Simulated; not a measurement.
# Size of an impurity on the Ti site of TiO2: bond length against ionic radius

Calculated with a plane-wave PAW code (scalar-relativistic, PAW set soft_2), PBEsol, not measured. One Ti atom in a supercell of 30 atoms is replaced by an element of the same valence, at the host's cell, and the atoms relax from the perfect sites. The crystal:

```cif
data_structure
_symmetry_space_group_name_H-M 'I4_1/amd:1'
_symmetry_Int_Tables_number 141
_cell_length_a 3.7688
_cell_length_b 3.7688
_cell_length_c 9.5583
_cell_angle_alpha 90.000
_cell_angle_beta 90.000
_cell_angle_gamma 90.000
_cell_volume 135.76
loop_
_atom_site_label
_atom_site_type_symbol
_atom_site_symmetry_multiplicity
_atom_site_Wyckoff_symbol
_atom_site_fract_x
_atom_site_fract_y
_atom_site_fract_z
_atom_site_occupancy
Ti1 Ti 4 a 0.00000 0.00000 0.00000 1
O1 O 8 e 0.00000 0.50000 0.45743 1
```

r is the ionic radius for 6-fold coordination (Shannon 1976; Ti: 0.605 Å), d the mean distance to the 6 O around the site (1.95 Å in the host), and E the energy that the cell gains by relaxing. Also run but left out, since the atom or its neighbours left their places, or for want of a radius or a clean state: C. Runs that failed or are kept aside for tests aren't shown.

| impurity | r (Å) | d (Å) | E (eV) |
| --- | --- | --- | --- |
| Si | 0.40 | 1.81 | 1.11 |
| Ge | 0.53 | 1.90 | 0.19 |
| Sn | 0.69 | ? | ? |
| Hf | 0.71 | 2.04 | 0.77 |
| Zr | 0.72 | 2.04 | 0.92 |
| Pb | 0.775 | 2.09 | 1.96 |

Problem. What bond length does the trend give for Sn, and what did the calculation find?

Solution. A straight line d = a + b r through the 5 complete rows: the means are r = 0.627 and d = 1.976 Å; the sum of (r − mean)² is 0.0984 and that of (r − mean)(d − mean) is 0.0732, so b = 0.74 and a = 1.51 Å. The rows lie within 0.01 Å of it. For Sn the line gives 2.02 Å; the calculation gave 2.02 Å. At the radius of Ti itself the line gives 1.96 Å, against 1.95 Å in the host. The bonds take up about 74 % of the difference in radius; the lattice around the impurity holds them back.

Problem. Does the gain follow the square of the size difference?

Solution. An elastic picture has E grow as (r − r(Ti))². The best factor is 42.7 eV/Å², but the rows follow it poorly (R² = 0.26), so a parabola centred on the radius of Ti doesn't describe them. Sn gains 0.57 eV.

Caveats: atoms kept the symmetry of the start, so a distorted state could lie lower; small supercell, so strains of neighbouring images add up.

Bond length follows ionic radius across both the d-block and p-block impurities, so size outweighs the difference in bonding character here. Zr and Hf even share the same mean distance, as expected from the lanthanide contraction. The slope below one reflects a compromise between the impurity's preferred bond length and the stiffness of the surrounding Ti–O network.

The energy fails the parabola mainly because the response is lopsided. On each side of Ti the gain rises with mismatch, but oversized ions release more: Pb gains 1.96 eV against 1.11 eV for Si, although Si differs more from Ti in radius, and Sn gains well above Ge at a similar mismatch. The probable reason is anharmonicity: squeezing an ion into short bonds meets steeply rising closed-shell repulsion, whereas the pull on overlong bonds weakens with stretching. A single elastic constant therefore cannot serve both signs of misfit. The gain measures only the relief of strain after substitution, so it does not rank the impurities by solubility.

Time and hardware: 12 of the runs behind this (inputs of 6 to 30 atoms) took 2.3 to 40 s of wall time each (median 18 s), on 8 threads of Arm Neoverse V1 or Arm Neoverse V2. Among them: PBEsol single point (2 runs, 30 atoms), 2.3 to 2.5 s each; PBEsol cell relaxation (2 runs, 6 atoms), 8.8 to 14 s each; PBEsol relaxation (6 runs, 30 atoms), 22 to 40 s each. Launch command: `dft run input.yaml --threads 8 --pin off --max-ram 16384MiB --backend cpu --events-out ev --progress --plain --runs-dir out`. The times give a sense of scale, and aren't a controlled comparison. The machines were shared, and the program was a development build.
